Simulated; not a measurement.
Does relaxation matter for the field gradients of BiF3 with Ge replacing Bi?

Start: a supercell of BiF3 (space group Fm-3m) built from a structure deposited in the COD, with all atoms left at the host's positions.

Space group Fm-3m (No. 225); a = 11.5706 Å.

```
site  Wyckoff  site symmetry       x       y       z
  Ge       4a           m-3m  0.0000  0.0000  0.0000
 Bi2      24d           m.mm  0.2500  0.2500  0.0000
 Bi8       4b           m-3m  0.5000  0.5000  0.5000
  F9       8c           -43m  0.2500  0.2500  0.2500
 F10      24e           4m.m  0.5000  0.5000  0.2500
 F17      32f            .3m  0.1250  0.1250  0.1250
 F20      32f            .3m  0.6250  0.3750  0.3750
```

One atom of each set is listed; the run and its k-mesh use a cell of 32 atoms with edges of 8.18, 8.18, 8.18 Å.

All values are calculated (DFT, PBE, plane waves and PAW, scalar-relativistic, 420 eV cutoff, Γ-centred 3×3×3 k-points, Fermi–Dirac smearing 0.01 eV, cell charge +1), not measured.

The largest force at the start is 0.27 eV/Å. Relaxing the ions at fixed cell moves them by 0.403 Å at most (atom 17, F) and 0.269 Å rms.

```json
{"site": "Ge", "moved (Å)": "0.000", "first shell before": "14 F at 2.51–2.89 Å", "first shell after": "8 F at 2.10 Å", "V_zz before (10²¹ V/m²)": "0.00", "η before": "–"}
{"site": "Bi2", "moved (Å)": "0.000", "first shell before": "14 F at 2.51–2.89 Å", "first shell after": "14 F at 2.45–2.91 Å", "V_zz before (10²¹ V/m²)": "-2.15", "η before": "0.60"}
{"site": "F10", "moved (Å)": "0.342", "first shell before": "1 Ge at 2.89 Å, 5 Bi at 2.89 Å", "first shell after": "5 Bi at 2.55–2.91 Å, 1 Ge at 3.23 Å", "V_zz before (10²¹ V/m²)": "0.26", "η before": "0.00"}
{"site": "F17", "moved (Å)": "0.403", "first shell before": "1 Ge at 2.51 Å, 3 Bi at 2.51 Å", "first shell after": "1 Ge at 2.10 Å", "V_zz before (10²¹ V/m²)": "0.20", "η before": "0.00"}
{"site": "F20", "moved (Å)": "0.199", "first shell before": "4 Bi at 2.51 Å", "first shell after": "4 Bi at 2.45–2.70 Å", "V_zz before (10²¹ V/m²)": "0.021", "η before": "0.00"}
```

(1) What are V_zz and η after the relaxation?

Results:

(1) 

| site | V_zz after | η after | change of V_zz |
| --- | --- | --- | --- |
| Ge | 0.00 | – | 0.00 |
| Bi2 | 22.0 | 0.40 | +24.19 |
| F10 | 1.33 | 0.00 | +1.07 |
| F17 | 12.79 | 0.00 | +12.59 |
| F20 | -5.49 | 0.00 | -5.51 |

The largest change of V_zz is on Bi2, from -2.15 to 22.0. Small gradients that grow severalfold: F10 (0.26 to 1.33), F17 (0.20 to 12.79), F20 (0.021 to -5.49). Where |V_zz| stays above 0.1, η moves most on Bi2, from 0.60 to 0.40. V_zz changes sign on Bi2 (same axis), F20 (same axis). Other sites without a gradient aren't listed. The electronic state changes along with the positions (a gap opens), so the changes aren't those of geometry alone.

The defect repeats with the cell of 32 atoms, so it feels its images: sites between two images don't show the values beside a lone defect, and zeros or small values of η there can come from the images' arrangement. A uniform background compensates the cell's charge. Spin–orbit coupling is left out, which by the program's warning shifts gradients at and beside heavy atoms such as Bi by some per cent, and by up to a factor of two.
Before: The run isn't spin-polarised, and a state with spin may lie lower. The defect cell has no gap above 0.1 eV on its mesh, so the values can hang on the smearing and the k-mesh. The neighbours have not yet relaxed around the defect (largest force 0.27 eV/Å), so a real crystal will differ.
After: The relaxation keeps the site symmetry m-3m of the start, so the impurity can't leave its site; a start off the site could end lower.

Cost: of two timed runs behind this (inputs of 32 atoms), the shorter took 58 s of wall time and the longer 6.1 min, on one thread of Arm Neoverse N1. Launch command: `dft run input.yaml --threads 1 --pin off --max-ram 3072MiB --backend cpu --events-out ev --progress --plain --runs-dir out`. The machines were shared, and the program was a development build.
